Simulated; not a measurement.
## NaNiO2: the effect of starting spin order

NaNiO2:

```
Ni Na O
1.0
     1.47259    0.85020    5.17285
    -1.47259    0.85020    5.17285
     0.00000   -1.70040    5.17285
Ni Na O
1 1 2
Direct
  0.00000 0.00000 0.00000
  0.50000 0.50000 0.50000
  0.73103 0.73103 0.73103
  0.26897 0.26897 0.26897
```

Measurements of this composition are mostly on another form, of space group No. 12.

Alike in all runs:

```yaml
Program: an electronic-structure code
Task: single point
Functional: PBE
Potentials_or_basis: built-in PAW
Cutoff: "420 eV (not typed: the program's choice for these potentials)"
k_mesh: 10 × 10 × 10
Occupations: fermi-dirac, width 0.05 eV
```

| starting spin order | spin | starting moments | energy over the lowest run (meV/atom) | pressure (GPa) | largest force (eV/Å) | final net moment (μB) | final largest site moment (μB) |
| --- | --- | --- | --- | --- | --- | --- | --- |
| spin off | no spin polarisation | - | ? | ? | ? | ? | ? |
| fm | collinear spin, ferromagnetic start | [1.0, 0.0, 0.0, 0.0] μB | 0.0 | 5.8 | 0.02 | 1.00 | 0.77 |
| random | collinear spin, random start | [-0.09, 0.0, 0.0, 0.0] μB | 0.0 | 5.8 | 0.02 | -1.00 | 0.77 |

Question: What does the run with starting spin order spin off give?

Answer: Energy over the lowest run 42.6 meV/atom; pressure 5.6 GPa; largest force 0.04 eV/Å; final net moment 0.00 μB; final largest site moment 0.00 μB.

Caveats: a cell with one magnetic atom can't hold antiferromagnetic order, which such compounds often take (some runs); an odd number of electrons without spin polarisation forces a metal (some runs); a magnetic or distorted state may lie lower (some runs).

Timing: 3 timed runs behind this (PBE single point; inputs of 4 atoms) needed 3.4 to 12 s of wall time each, on 2 threads of Arm Neoverse V1. Launch command: `dft run input.yaml --threads 2 --pin off --max-ram 5632MiB --backend cpu --events-out ev --progress --plain --runs-dir out`. The hosts were shared with other jobs. The program was a development build.
